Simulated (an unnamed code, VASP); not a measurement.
GaAs in VASP and in the unnamed code

```
CELL_PARAMETERS angstrom
4.04615 0.00000 0.00000
-2.02308 3.50411 0.00000
0.00000 0.00000 6.67277
ATOMIC_POSITIONS crystal
Ga 0.33333 0.66667 0.00000
Ga 0.66667 0.33333 0.50000
As 0.33333 0.66667 0.37400
As 0.66667 0.33333 0.87400
```

Measurements of this composition are mostly on another form, of space group No. 216.

Alike in both runs: task single point; functional PBE; k mesh 5 × 5 × 3; no spin polarisation.

```csv
,VASP,unnamed code
version,VASP 6.6.1,unnamed code
potentials or method,"VASP PAW PBE potentials, release 64 (Ga_d, As)","plane waves, PAW"
plane-wave cutoff (eV),520,500
occupations,"gaussian, width 0.01 eV",fixed
valence electrons in the cell,36,56
```

The unnamed code gave:

* pressure (GPa): 0.1
* largest component of the traceless stress (GPa): 0.23

Task: Estimate VASP's values.

Result: Pressure (GPa): 0.3; largest component of the traceless stress (GPa): 0.23.

The two sets of potentials don't hold the same shells in valence. The unnamed code warned: «near_symmetry_operations_not_taken».
